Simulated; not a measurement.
Input and command of a calculation (plane waves; scalar-relativistic PAW potentials unless the input names others):

```yaml
crystal:
  lattice:
    - [3.1787538769, 0.0, 0.0]
    - [-1.5893769385, 2.7528816099, 0.0]
    - [0.0, 0.0, 3.68290897]
  atoms:
    - { symbol: Mg, position: [0.0, 0.0, 0.0] }
    - { symbol: B, position: [0.3333333333, 0.6666666667, 0.5] }
    - { symbol: B, position: [0.6666666667, 0.3333333333, 0.5] }
basis:
  ecutwfc: 420
kpoints:
  mp_grid: { grid: [15, 15, 12] }
hamiltonian:
  xc: pbesol
scf:
  occupations: { method: gaussian, width: 0.1 }
  max_iter: "yes please"
output:
  forces: true
  eigenvalues: true
  stress: true
```

```bash
dft run input.yaml --threads 1 --pin off --max-ram 1331MiB --backend cpu --events-out ev --progress --plain --runs-dir out
```

Q: What will the program do with this input?

A: The program refuses it, because of a value of the wrong type (scf.max_iter: not typed → "yes please"). Without that key it is accepted.

Abridged log:
```
Error: YAML parse error: error: line 18 column 13: invalid u64
  --> <input>:18:13
   |
16 | scf:
17 |   occupations: { method: gaussian, width: 0.1 }
18 |   max_iter: "yes please"
   |             ^ invalid u64
19 | output:
20 |   forces: true
   |
```